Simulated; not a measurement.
# LaSF

**What was measured.** A cell as deposited of tetragonal LaSF (space group P4/nmm), temperature not stated, from the Crystallography Open Database (2001), has a, c = 4.040, 6.970 Å and 18.96 Å³/atom.

Method: PBE, scalar-relativistic; no spin polarisation; PAW, 420 eV, 8×8×4 k-mesh, Gaussian smearing of 0.05 eV. The datasets are the program's generated set soft_2.

```
La S F
1.0
     4.05661    0.00000    0.00000
     0.00000    4.05661    0.00000
     0.00000    0.00000    7.02577
La S F
2 2 2
Cartesian
  2.0283 0.0000 1.6278
  0.0000 2.0283 5.3980
  2.0283 0.0000 4.5627
  0.0000 2.0283 2.4631
  0.0000 0.0000 0.0000
  2.0283 2.0283 0.0000
```

The chain of runs began from a cell as deposited in COD, expanded in volume.

The cell above was scaled in volume, and shape and atoms were relaxed at each volume within its symmetry. Energies are counted from the cell above.

The cell is relaxed to zero pressure at this level.

```tsv
V (Å³/atom)	ΔE (meV/atom)	P (GPa)	gap on the mesh (eV)
18.21	18.3	5.8	1.35
18.50	9.4	4.1	1.40
18.88	2.3	1.9	1.44
19.27	0.0	0.0	1.49
19.65	2.1	-1.7	1.53
20.04	8.1	-3.3	1.57
20.62	23.7	-5.3	1.62
21.20	45.9	-7.0	1.65
```

(1) What do the points give for the equilibrium volume, the bulk modulus and its pressure derivative (third-order Birch–Murnaghan)?

Answer:

(1) V0 = 19.27 Å³/atom, B0 = 91 GPa, B0′ = 4.4.

B0·V0 = 90.8 GPa × 19.27 Å³ = 10.92 eV/atom sets the scale: near the minimum ΔE ≈ ½ B0 V0 x², with x = V/V0 − 1, and a pressure of 0.9 GPa squeezes the volume by about 1 %. At the ends of the curve: x = −5.5 % predicts 16.5 meV/atom and the run gives 18.3; x = +10.0 % predicts 54.6 meV/atom and the run gives 45.9. The curve is steeper than the parabola on the compressed side and flatter on the expanded side: the bulk modulus rises with pressure.

**Against experiment.** PBE gives 4.057, 7.026 Å and 19.27 Å³/atom, +1.6 % in volume (+0.5 % in length) from the database's cell. PBE usually overestimates volumes by a few per cent.

Kohn–Sham gaps of semilocal functionals lie under measured ones, often by a third or more. These numbers lack spin–orbit coupling.

Wall-clock times with 6 atoms in the input, where recorded: PBE fixed-volume relaxation (7 runs), 1.7 to 4.8 s each; PBE single point, 8.1 s. They ran on 4 threads of AMD EPYC 9R45 (Zen 5). Launch command: `dft run input.yaml --threads 4 --pin off --max-ram 8192MiB --backend cpu --events-out ev --progress --plain --runs-dir out`. This isn't a like-for-like benchmark. The hosts were shared with other jobs. The program was a development build.
